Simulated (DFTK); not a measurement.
LaSb:

```
La Sb
1.0
     0.00000    3.24500    3.24500
     3.24500    0.00000    3.24500
     3.24500    3.24500    0.00000
La Sb
1 1
Direct
  0.00000 0.00000 0.00000
  0.50000 0.50000 0.50000
```

Base run:

| Item | Value |
| --- | --- |
| Program | DFTK 0.8.2 |
| Functional | PBE |
| Potentials or basis | dojo.nc.sr.pbe.v0_4_1.standard.upf (PBE) |
| Cutoff | 1497 eV |
| k mesh | 7 × 7 × 7 |
| Occupations | fermi-dirac, width 0.05 eV |
| Spin | no spin polarisation |

Its results: band gap on the k mesh none (metal or under the smearing width); pressure 1.5 GPa.

Question: The run is repeated on the same cell with these changes: functional from PBE to PBEsol; potentials or basis from dojo.nc.sr.pbe.v0_4_1.standard.upf (PBE) to dojo.nc.sr.pbesol.v0_4_1.standard.upf (PBEsol). What comes out?

Answer: Band gap on the k mesh none (metal or under the smearing width); pressure -1.0 GPa.

Of two timed runs behind this (inputs of 2 atoms), the shorter took 4.7 min of wall time and the longer 4.9 min, on one thread of Intel Xeon 6975P-C (Granite Rapids) or Intel Xeon Platinum 8488C (Sapphire Rapids). The hosts were shared with other jobs, which can slow a run.
